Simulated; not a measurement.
Crystal: GdIn3.

```
Gd In
1.0
     4.63934    0.00000    0.00000
     0.00000    4.63934    0.00000
     0.00000    0.00000    4.63934
Gd In
1 3
Direct
  0.00000 0.00000 0.00000
  0.50000 0.50000 0.00000
  0.00000 0.50000 0.50000
  0.50000 0.00000 0.50000
```

The cell comes from a database or a generator and needn't be the stable form of this composition.

* Program: an electronic-structure code
* Task: single point
* Functional: PBE
* Potentials or basis: built-in PAW
* Cutoff: 420 eV (not typed: the program's choice for these potentials)
* k mesh: 6 × 6 × 6
* Occupations: fermi-dirac, width 0.05 eV
* Spin: collinear spin, ferromagnetic start
* Starting moments: [7.0, 0.0, 0.0, 0.0] μB

On this cell: pressure 1.3 GPa; largest force zero by symmetry; net moment 7.02 μB per cell; site moments Gd +7.00; In -0.02 μB; band gap on the k mesh none (metal or under the smearing width).

The same run follows on a disturbed copy (atoms moved at random, drawn with an rms of 0.05 Å):

```
Gd In
1.0
     4.63934    0.00000    0.00000
     0.00000    4.63934    0.00000
     0.00000    0.00000    4.63934
Gd In
1 3
Cartesian
  -0.0416 -0.0105 -0.0091
  2.2722 2.3265 -0.0177
  0.0143 2.3026 2.3194
  2.3373 -0.0155 2.2960
```

**Question.** What does the disturbed cell give?

**Answer.** The energy (extrapolated to zero smearing) moves by +2.0 meV/atom; pressure 1.4 GPa; largest force 0.153 eV/Å; net moment 7.02 μB per cell; site moments Gd +7.00; In -0.02 μB; band gap on the k mesh none (metal or under the smearing width).

Forces in eV/Å, atoms in the order of the input:
```
Gd   0.149  0.032 -0.016
In   0.076 -0.071  0.017
In  -0.082  0.009 -0.040
In  -0.143  0.031  0.040
```

Caveats: spin-orbit coupling is left out, which moves the levels of the heavy elements; without U or exact exchange the f levels are misplaced, which can shift volumes.

Timing: of two timed runs behind this (PBE single point; inputs of 4 atoms), the shorter took 12 s of wall time and the longer 95 s, on one thread of Intel Xeon at 2.3 GHz. Launch command: `dft run input.yaml --threads 1 --pin off --max-ram 3584MiB --backend cpu --events-out ev --progress --plain --runs-dir out`. The hosts were shared, so the times are rough. The program was a development build.
